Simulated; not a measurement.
Troubleshooting: FeSe2

FeSe2 is taken as a measured crystal structure (space group Pnnm), 6 atoms in the cell. Source: COD entry 9012125; it may be a high-temperature, high-pressure or metastable form.

All numbers below come from an electronic-structure code, DFT, PBE, PAW, plane waves, scalar-relativistic.

```yaml
crystal:
  lattice:
    - [4.804, 0.0, 0.0]
    - [0.0, 5.784, 0.0]
    - [0.0, 0.0, 3.586]
  atoms:
    - { symbol: Fe, position: [0.0, 0.0, 0.0], spin: 4.0 }
    - { symbol: Fe, position: [0.5, 0.5, 0.5], spin: 4.0 }
    - { symbol: Se, position: [0.2134, 0.369, 0.0] }
    - { symbol: Se, position: [0.7866, 0.631, 0.0] }
    - { symbol: Se, position: [0.7134, 0.131, 0.5] }
    - { symbol: Se, position: [0.2866, 0.869, 0.5] }
magnetization:
  spin_polarized: true
hamiltonian:
  xc: pbe
  pseudopotentials: { kind: paw }
basis:
  ecutwfc: 420
kpoints:
  mp_grid: { grid: [5, 4, 6] }
scf:
  occupations: { method: fermi_dirac, width: 0.02 }
  lower_state_search: "off"
  algorithm: density_mixing
  max_iter: 70
  mixing: { algorithm: anderson, ndim: 1, beta: 0.4, preconditioner: kerker }
output:
  forces: true
  stress: true
```

The starting density is a sum of atomic densities.

Gaps of semilocal functionals run low against measured ones. Only one magnetic start was run, with no search, so the state need not be the lowest.

Command:
```sh
dft run input.yaml --threads 2 --pin off --max-ram 5120MiB --backend cpu --events-out ev --progress --plain --runs-dir out
```

Time: 100 s on 2 threads of Arm Neoverse V2, on a shared host, peak memory 0.55 GiB.

```json
{"iteration": "1", "Harris–Foulkes energy + 30846 (eV)": "0.1513", "largest residual (eV)": "9.01e+01", "M (μB)": "1.26", "absolute moment (μB)": "2.65"}
{"iteration": "2", "Harris–Foulkes energy + 30846 (eV)": "1.8605", "largest residual (eV)": "5.14e+01", "M (μB)": "6.07", "absolute moment (μB)": "6.51"}
{"iteration": "3", "Harris–Foulkes energy + 30846 (eV)": "4.0371", "largest residual (eV)": "5.20e+01", "M (μB)": "1.79", "absolute moment (μB)": "3.42"}
{"iteration": "4", "Harris–Foulkes energy + 30846 (eV)": "3.8704", "largest residual (eV)": "4.21e+01", "M (μB)": "6.09", "absolute moment (μB)": "6.61"}
{"iteration": "5", "Harris–Foulkes energy + 30846 (eV)": "4.9768", "largest residual (eV)": "4.08e+01", "M (μB)": "2.04", "absolute moment (μB)": "3.67"}
{"iteration": "6", "Harris–Foulkes energy + 30846 (eV)": "4.5652", "largest residual (eV)": "3.73e+01", "M (μB)": "5.97", "absolute moment (μB)": "6.57"}
{"iteration": "7", "Harris–Foulkes energy + 30846 (eV)": "5.2892", "largest residual (eV)": "3.69e+01", "M (μB)": "2.09", "absolute moment (μB)": "3.75"}
{"iteration": "14", "Harris–Foulkes energy + 30846 (eV)": "4.4483", "largest residual (eV)": "3.68e+01", "M (μB)": "5.27", "absolute moment (μB)": "6.08"}
{"iteration": "20", "Harris–Foulkes energy + 30846 (eV)": "2.7832", "largest residual (eV)": "5.01e+01", "M (μB)": "5.00", "absolute moment (μB)": "5.71"}
{"iteration": "26", "Harris–Foulkes energy + 30846 (eV)": "0.2226", "largest residual (eV)": "7.02e+01", "M (μB)": "4.38", "absolute moment (μB)": "5.06"}
{"iteration": "32", "Harris–Foulkes energy + 30846 (eV)": "-2.7432", "largest residual (eV)": "9.40e+01", "M (μB)": "2.60", "absolute moment (μB)": "2.97"}
{"iteration": "39", "Harris–Foulkes energy + 30846 (eV)": "-6.0920", "largest residual (eV)": "1.32e+02", "M (μB)": "0.08", "absolute moment (μB)": "0.27"}
{"iteration": "41", "Harris–Foulkes energy + 30846 (eV)": "-6.3302", "largest residual (eV)": "1.34e+02", "M (μB)": "0.06", "absolute moment (μB)": "0.18"}
{"iteration": "45", "Harris–Foulkes energy + 30846 (eV)": "-6.4054", "largest residual (eV)": "1.34e+02", "M (μB)": "0.03", "absolute moment (μB)": "0.10"}
{"iteration": "51", "Harris–Foulkes energy + 30846 (eV)": "-6.3505", "largest residual (eV)": "1.34e+02", "M (μB)": "0.02", "absolute moment (μB)": "0.07"}
{"iteration": "57", "Harris–Foulkes energy + 30846 (eV)": "-6.3089", "largest residual (eV)": "1.33e+02", "M (μB)": "0.02", "absolute moment (μB)": "0.05"}
{"iteration": "64", "Harris–Foulkes energy + 30846 (eV)": "-9.0829", "largest residual (eV)": "1.33e+02", "M (μB)": "0.20", "absolute moment (μB)": "0.21"}
{"iteration": "66", "Harris–Foulkes energy + 30846 (eV)": "-9.0811", "largest residual (eV)": "1.33e+02", "M (μB)": "0.19", "absolute moment (μB)": "0.20"}
{"iteration": "67", "Harris–Foulkes energy + 30846 (eV)": "-6.2948", "largest residual (eV)": "1.33e+02", "M (μB)": "0.01", "absolute moment (μB)": "0.03"}
{"iteration": "68", "Harris–Foulkes energy + 30846 (eV)": "-9.0802", "largest residual (eV)": "1.33e+02", "M (μB)": "0.17", "absolute moment (μB)": "0.19"}
{"iteration": "69", "Harris–Foulkes energy + 30846 (eV)": "-6.2796", "largest residual (eV)": "1.33e+02", "M (μB)": "0.01", "absolute moment (μB)": "0.03"}
{"iteration": "70", "Harris–Foulkes energy + 30846 (eV)": "-9.0718", "largest residual (eV)": "1.33e+02", "M (μB)": "0.17", "absolute moment (μB)": "0.18"}
```

The run ends with: did not converge after 70 iterations: dr2 = 1.33e2 (threshold 1.00e-7), under the density mixer `anderson` [...]

Q: What is going wrong, and which changes make it converge?

A: The run falls into a cycle of 2 steps and the residual stays around 1e+02 eV: the moment flips between about 0.01 and 0.17 μB, as each step overshoots and the next one undoes it. The setting at fault is “linear mixing, β 0.4, Kerker”: with the default settings (MSR1 mixing, preconditioner Kerker) the same cell converges in 20 iterations, non-magnetic, a gap of 0.32 eV on the k-mesh. Simple mixing is stable only while β stays under 2 divided by the largest eigenvalue of the (preconditioned) dielectric matrix; here it overshoots. Changes that cure it: a switch to direct minimisation allowed after 20 iterations, with a limit of 70 (58 iterations); mixing history raised to 8 (23 iterations). Makes the iteration stable but too slow for the limit: β lowered to 0.1 (not converged after 70 iterations). No help: preconditioner removed (cycles, last residual 9e+02 eV).
